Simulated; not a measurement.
Wanted: the native input for a run.

- Task: relaxation of cell and atoms
- Functional: PBEsol
- Potentials or basis: built-in PAW
- Cutoff: 420 eV (not typed: the program's choice for these potentials)
- k mesh: 9 × 9 × 9
- Occupations: fermi-dirac, width 0.05 eV
- Spin: collinear spin, ferromagnetic start
- Starting moments: [0.0, 0.0, 0.0, 1.0, 1.0] μB
- Target pressure: 30 GPa
- Target pressure (GPa): 30

Crystal: SrNi2As2.

```
Sr As Ni
1.0
    -2.03663    2.03663    5.49560
     2.03663   -2.03663    5.49560
     2.03663    2.03663   -5.49560
Sr As Ni
1 2 2
Direct
  0.00000 0.00000 0.00000
  0.35473 0.35473 0.00000
  0.64527 0.64527 0.00000
  0.25000 0.75000 0.50000
  0.75000 0.25000 0.50000
```

The cell is a database's computed one.

These files were run (other wordings do the same):

input.yaml

```yaml
crystal:
  lattice:
    - [-2.0366277325, 2.0366277325, 5.4956000884]
    - [2.0366277325, -2.0366277325, 5.4956000884]
    - [2.0366277325, 2.0366277325, -5.4956000884]
  atoms:
    - { symbol: Sr, position: [0.0, 0.0, 0.0] }
    - { symbol: As, position: [0.35472677, 0.35472677, 0.0] }
    - { symbol: As, position: [0.64527323, 0.64527323, 0.0] }
    - { symbol: Ni, position: [0.25, 0.75, 0.5], spin: 1.0 }
    - { symbol: Ni, position: [0.75, 0.25, 0.5], spin: 1.0 }
hamiltonian:
  xc: pbesol
  pseudopotentials: { kind: paw }
magnetization:
  spin_polarized: true
kpoints:
  mp_grid: { grid: [9, 9, 9] }
scf:
  occupations: { method: fermi_dirac, width: 0.05 }
output:
  forces: true
  stress: true
  eigenvalues: true
relax:
  f_tol: 0.01
  max_steps: 40
  cell: { stress_tol: 0.05, p_target: 30.0 }
```

Potentials or basis: built-in PAW.

Run with:

```sh
$ dft run input.yaml --threads 2 --pin off --max-ram 5632MiB --backend cpu --events-out ev --progress --plain --runs-dir out
```

Results of the run:

| Quantity | Value |
| --- | --- |
| Relaxed volume | 13.95 Å³/atom |
| Relaxed cell | a = 5.423 Å, b = 5.423 Å, c = 5.423 Å, α = 138.32°, β = 138.32°, γ = 60.41° |
| Space group after relaxing (to 0.05 Å) | I4/mmm (No. 139) |
| Energy change on relaxing (the enthalpy is what falls) | +225.3 meV/atom |
| Ionic steps | 9 |
| Pressure after relaxing | 30.0 GPa |
| Band gap on the k mesh | none (metal or under the smearing width) |
| Net moment | 0.00 μB per cell |
| Absolute moment | 0.00 μB per cell |

Caveat: the volume moved by over 15 %; the plane-wave basis is chosen anew once the cell has moved, so the energies of steps on either side of that aren't comparable; the PAW data sets come from PBE, with cores solved anew for the run's functional, which leaves a small shift of forces and pressure; the starting moments weren't kept.

Run time: 3.8 min on 2 threads of Arm Neoverse V2 (shared host), peak memory 0.73 GiB.
